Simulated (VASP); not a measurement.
The system is HgS.

```
CELL_PARAMETERS angstrom
0.00000 2.92585 2.92585
2.92585 0.00000 2.92585
2.92585 2.92585 0.00000
ATOMIC_POSITIONS crystal
Hg 0.00000 0.00000 0.00000
S 0.75000 0.75000 0.75000
```

Measurements of this composition are mostly on another form, of space group No. 152.

* Program: VASP 6.6.1
* Task: relaxation of cell and atoms
* Functional: vdW-DF-cx
* Potentials or basis: VASP PAW PBE potentials, release 64 (Hg, S)
* Cutoff: 600 eV
* k mesh: 8 × 8 × 8
* Occupations: fermi-dirac, width 0.05 eV
* Spin: no spin polarisation

At the start: pressure 2.1 GPa; volume 25.05 Å³/atom.

Question: Where does the relaxation end?

Answer: Over 3 steps the energy falls by 5.3 meV/atom and the volume is 25.89 Å³/atom (+3.4 %); space group F-43m (No. 216, to 0.05 Å).

Step by step:
| step | energy change (eV) | largest force (eV/Å) | pressure (GPa) | volume (Å³) |
| --- | --- | --- | --- | --- |
| 1 | 0.0000 | 0.0000 | 2.10 | 50.09 |
| 2 | -0.0089 | 0.0000 | -0.77 | 52.51 |
| 3 | -0.0107 | 0.0000 | -0.02 | 51.78 |

Final structure:
```cif
data_structure
_symmetry_space_group_name_H-M 'P 1'
_symmetry_Int_Tables_number 1
_cell_length_a 4.1838
_cell_length_b 4.1838
_cell_length_c 4.1838
_cell_angle_alpha 60.000
_cell_angle_beta 60.000
_cell_angle_gamma 60.000
_cell_volume 51.78
loop_
_atom_site_label
_atom_site_type_symbol
_atom_site_fract_x
_atom_site_fract_y
_atom_site_fract_z
_atom_site_occupancy
Hg1 Hg 0.00000 0.00000 0.00000 1
S1 S 0.75000 0.75000 0.75000 1
```

Caveat: the PAW data sets were made with another functional, which shifts forces and pressure a little.

Time and hardware: the vdW-DF-cx cell relaxation behind this (2 atoms in its input) took 3.2 min of wall time on one MPI rank of Intel Xeon 6975P-C (Granite Rapids). The command was `mpirun -np 1 vasp_std > vasp.out`. The host was shared, so the time is rough.
